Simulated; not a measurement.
# LuN: what relativity and spin–orbit coupling change

```xyz
2
Lattice="0.0000 2.3830 2.3830 2.3830 0.0000 2.3830 2.3830 2.3830 0.0000" Properties=species:S:1:pos:R:3 pbc="T T T"
Lu    0.0000    0.0000    0.0000
N     2.3830    2.3830    2.3830
```

Atoms are numbered in the order listed.

The cell is COD entry 9008670, as deposited and not checked against the literature; nothing was relaxed.

One fixed cell is solved with PBE by full-potential LAPW under different relativistic treatments. Pressure is positive in compression.

Numerical set-up: a Γ-centred 9×9×9 k mesh, Fermi–Dirac smearing of 0.03 eV, basis error target 0.25 meV/atom, no spin polarisation.

```json
{"setting": "scalar-relativistic", "P (GPa)": "-0.42"}
{"setting": "non-relativistic", "P (GPa)": "?"}
{"setting": "with spin–orbit coupling", "P (GPa)": "-0.99"}
{"setting": "scalar-relativistic, inner shells corrected to Dirac", "P (GPa)": "?"}
```

(1) Give the missing entry: row "scalar-relativistic, inner shells corrected to Dirac", column "P (GPa)".

(2) What belongs in the row "non-relativistic", column "P (GPa)"?

Answers

(1) -0.38.

(2) 11.16.

Time and hardware: 4 timed runs behind this (inputs of 2 atoms) needed 12 s to 2.5 min of wall time each, on one thread of Arm Neoverse V2 (where recorded). Some hosts were shared with other jobs. The program was a development build.
